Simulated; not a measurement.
input.yaml

```yaml
crystal:
  lattice:
    - [2.6506668932, -1.5556430231, 0.0155887857]
    - [2.6506668932, 1.5556430231, 0.0155887857]
    - [-0.0189825017, 0.0, 4.5933197913]
  atoms:
    - { symbol: Ni, position: [0.066122366, 0.933877634, 0.0], spin: 1.76 }
    - { symbol: H, position: [0.3881881058, 0.269234323, 0.5701878625] }
    - { symbol: H, position: [0.730765677, 0.6118118942, 0.4298121375] }
    - { symbol: O, position: [0.3960898819, 0.2645870308, 0.7867386246] }
    - { symbol: O, position: [0.7354129692, 0.6039101181, 0.2132613754] }
basis:
  ecutwfc: 420
kpoints:
  mp_grid: { grid: [10, 10, 6] }
hamiltonian:
  xc: pbe
  dispersion: d3bj
scf:
  occupations: { method: gaussian, width: 0.02 }
output:
  forces: true
  stress: true
  eigenvalues: true
  populations: true
magnetization:
  spin_polarized: true
```

Command:
```bash
dft run input.yaml --threads 1 --pin off --max-ram 2560MiB --backend cpu --events-out ev --progress --plain --runs-dir out
```

The calculation used DFT PBE+D3(BJ), scalar-relativistic, plane waves, PAW.

From the run's log, abridged (iterations and final results):

```
SCF iter   1: F=—  HF=-7007.770760 eV  |F-HF|=—  |Δ(HF+E_count)|=         —  Δρ=2.67e-1 (↑5.79e-2 ↓2.67e-1) dr2=3.06e1  dr2_m=4.42e0  M=0.301 μB ∫|m|=0.303 μB  β_m=0.30  ethr=3.10e-3  ⟨swp⟩=4.9  Hψ=31705  notcnv=0
Mixer restart at iter 1: flushing history
SCF iter   2: F=—  HF=-7006.979507 eV  |F-HF|=—  |Δ(HF+E_count)|=   7.91e-1  Δρ=7.07e-2 (↑7.07e-2 ↓6.07e-2) dr2=4.01e0  dr2_m=7.78e-1  M=2.000 μB ∫|m|=2.002 μB  β_m=0.31  ethr=3.10e-3  ⟨swp⟩=3.2  Hψ=19743  notcnv=0  defer=503
SCF iter   3: F=—  HF=-7006.199258 eV  |F-HF|=—  |Δ(HF+E_count)|=   7.80e-1  Δρ=5.63e-2 (↑3.53e-2 ↓5.63e-2) dr2=4.89e-1  dr2_m=4.85e-1  M=2.000 μB ∫|m|=2.007 μB  β_m=0.42  ethr=3.10e-3  ⟨swp⟩=2.9  Hψ=14870  notcnv=0  defer=449
SCF iter   4: F=—  HF=-7006.055070 eV  |F-HF|=—  |Δ(HF+E_count)|=   1.44e-1  Δρ=3.23e-2 (↑1.97e-2 ↓3.23e-2) dr2=1.22e-1  dr2_m=1.78e-1  M=2.000 μB ∫|m|=2.015 μB  β_m=0.51  ethr=1.53e-3  ⟨swp⟩=2.3  Hψ=14808  notcnv=0  defer=448
SCF iter   5: F=—  HF=-7006.045645 eV  |F-HF|=—  |Δ(HF+E_count)|=         —  Δρ=1.58e-2 (↑5.52e-3 ↓1.58e-2) dr2=3.00e-2  dr2_m=3.60e-2  M=2.000 μB ∫|m|=2.023 μB  β_m=0.51  ethr=3.82e-4  ⟨swp⟩=2.1  Hψ=12118  notcnv=0  defer=448
Mixer restart at iter 5: flushing history
SCF iter   6: F=—  HF=-7006.056810 eV  |F-HF|=—  |Δ(HF+E_count)|=   1.12e-2  Δρ=8.09e-3 (↑8.09e-3 ↓4.00e-3) dr2=1.58e-2  dr2_m=8.69e-3  M=2.000 μB ∫|m|=2.027 μB  β_m=0.54  ethr=9.37e-5  ⟨swp⟩=3.4  Hψ=15546  notcnv=0  defer=448
SCF iter   7: F=—  HF=-7006.065974 eV  |F-HF|=—  |Δ(HF+E_count)|=   9.16e-3  Δρ=8.45e-3 (↑2.34e-3 ↓8.45e-3) dr2=2.59e-2  dr2_m=4.51e-3  M=2.000 μB ∫|m|=2.031 μB  β_m=0.48  ethr=4.94e-5  ⟨swp⟩=3.0  Hψ=18069  notcnv=0  defer=448
SCF iter   8: F=—  HF=-7006.063716 eV  |F-HF|=—  |Δ(HF+E_count)|=   2.26e-3  Δρ=8.09e-4 (↑8.09e-4 ↓6.74e-4) dr2=3.34e-4  dr2_m=4.25e-5  M=2.000 μB ∫|m|=2.034 μB  β_m=0.45  ethr=4.94e-5  ⟨swp⟩=3.1  Hψ=15290  notcnv=0  defer=448
SCF iter   9: F=—  HF=-7006.063624 eV  |F-HF|=—  |Δ(HF+E_count)|=   9.23e-5  Δρ=2.11e-4 (↑1.95e-4 ↓2.11e-4) dr2=1.42e-5  dr2_m=8.31e-6  M=2.000 μB ∫|m|=2.034 μB  β_m=0.68  ethr=1.04e-6  ⟨swp⟩=2.2  Hψ=12290  notcnv=0  defer=448
SCF iter  10: F=—  HF=-7006.063655 eV  |F-HF|=—  |Δ(HF+E_count)|=   3.16e-5  Δρ=6.80e-5 (↑5.18e-5 ↓6.80e-5) dr2=2.58e-6  dr2_m=1.89e-7  M=2.000 μB ∫|m|=2.035 μB  β_m=0.68  ethr=4.43e-8  ⟨swp⟩=2.0  Hψ=11648  notcnv=0  defer=448
SCF iter  11: F=—  HF=-7006.063655 eV  |F-HF|=—  |Δ(HF+E_count)|=   1.43e-7  Δρ=1.45e-5 (↑4.94e-6 ↓1.45e-5) dr2=7.64e-8  dr2_m=1.81e-8  M=2.000 μB ∫|m|=2.035 μB  β_m=0.71  ethr=8.07e-9  ⟨swp⟩=2.4  Hψ=11428  notcnv=0  defer=448
SCF iter  12: F=-7006.063655 eV  HF=-7006.063655 eV  |F-HF|=4.51e-9  |Δ(HF+E_count)|=   7.37e-8  Δρ=4.54e-6 (↑2.67e-6 ↓4.54e-6) dr2=7.62e-9  dr2_m=2.91e-9  M=2.000 μB ∫|m|=2.035 μB  ethr=2.39e-10  ⟨swp⟩=8.5  Hψ=37596  notcnv=0
SCF 1 converged in 12 iterations: F = -7006.063655 eV  dr2 = 7.62e-9
SCF converged after 12 iterations
Magnetization: 2.0000 μB (17.0000 up, 15.0000 down)
Absolute magnetization: 2.0338 μB (∫|ρ↑−ρ↓|, with the PAW one-centre terms)
Spin contamination: 0.0023 ħ² per cell (⟨S²⟩ above its minimum at these occupations)
Per-site moments (μB) at R_I (Å): [(1.57842999, 0.82711335), (0.00160853, 0.41041251), (0.00160853, 0.41041251), (0.08003350, 0.41041251), (0.08003350, 0.41041251)]
Free energy (F): -7006.063655 eV
Harris-Foulkes:  -7006.063655 eV  (|F-HF|=4.51e-9)
Internal energy: -7006.063655 eV  (E = F + TS)
E sigma→0 (E₀):  -7006.063655 eV
Fermi energy:    8.693485 eV
--- Per-component energies (eV) ---
  E_band       = -485.868672
  E_kinetic    = 655.271528
  E_local      = -5827.438149  (includes V_loc(G=0)·N_el)
  E_nonlocal   = 742.531940
  E_hartree    = 2431.409872
  E_xc         = -247.385907
  E_vxc        = -316.966150  (∫ρ·V_xc dr)
  E_paw        = -1950.311220  (= ΣΔE_a)
  E_vpaw       = -602.092410  (= ΣTr[D̂ρ^β])
  E_aug_tail   = 0.003457  (compensation charges beyond the density's cutoff)
  E_ewald      = -2809.511510
  E_disp       = -0.633665  (pairwise vdW)
  E_smearing   =  0.000000  (= −TS)
--- Forces (eV/Å), atoms counted from 1 ---
  atom   1  Ni     0.00000000     0.00797015     0.00000000
  atom   2  H      0.02639802    -0.03322800     0.92115226
  atom   3  H     -0.02639802    -0.03322800    -0.92115226
  atom   4  O      0.16492947     0.02924361    -1.52066446
  atom   5  O     -0.16492947     0.02924361     1.52066446
--- Stress (GPa, compression-positive) ---
        8.968206       0.000000      -1.486849
        0.000000       6.124498       0.000000
       -1.486791       0.000000      -4.554232
  P = ⅓ Tr σ = 3.5128 GPa (35.128 kbar)
--- Band table (eV; the first three rows and the last of 344) ---
  k-point 0 ↑: bands = ["-96.0681", "-56.4850", "-56.4697", "-56.3856", "-13.0800", "-11.5947", "-1.9233", "2.4023", "2.5249", "2.5498", "5.2588", "5.2907", "6.0367", "6.0780", "6.4129", "7.9763", "8.0886", "9.8058", "14.0626", "17.8792", "22.7837", "23.2575"]
  k-point 1 ↑: bands = ["-96.0681", "-56.4850", "-56.4697", "-56.3856", "-12.9980", "-11.7146", "-1.6906", "2.0455", "2.5357", "2.5533", "5.2269", "5.2520", "6.0372", "6.0784", "6.4079", "8.0059", "8.1162", "10.2286", "14.2187", "17.5245", "21.7201", "22.7231"]
  k-point 2 ↑: bands = ["-96.0681", "-56.4850", "-56.4697", "-56.3856", "-12.7665", "-12.0195", "-1.0754", "1.2049", "2.5579", "2.5780", "5.1640", "5.1772", "6.0371", "6.0780", "6.3953", "8.0641", "8.1703", "11.1903", "14.3667", "17.0332", "20.1073", "22.6368"]
  k-point 171 ↓: bands = ["-93.9846", "-54.4366", "-54.4309", "-54.4072", "-11.7132", "-11.6009", "-0.2308", "0.1213", "2.7959", "3.7491", "3.9718", "4.4031", "6.9919", "7.5355", "7.5549", "9.6410", "10.0029", "14.2575", "14.5307", "17.5226", "18.5263", "20.0217"]
--- Löwdin populations: 5 sites ---
  site symbol q [e]    m [muB]
     0     Ni     16.8737     1.5436
     1      H      0.6524     0.0048
     2      H      0.6524     0.0048
     3      O      6.8159     0.2232
     4      O      6.8159     0.2232
  spilling = 0.005931 (of n_electrons = 32.000000)
```

Self-consistency was reached.

It took 44 s on 1 thread of Arm Neoverse V2, with other jobs on the host, peak memory 0.52 GiB.

The cell holds one magnetic atom, so it can only be ferromagnetic; an antiferromagnetic order may lie lower.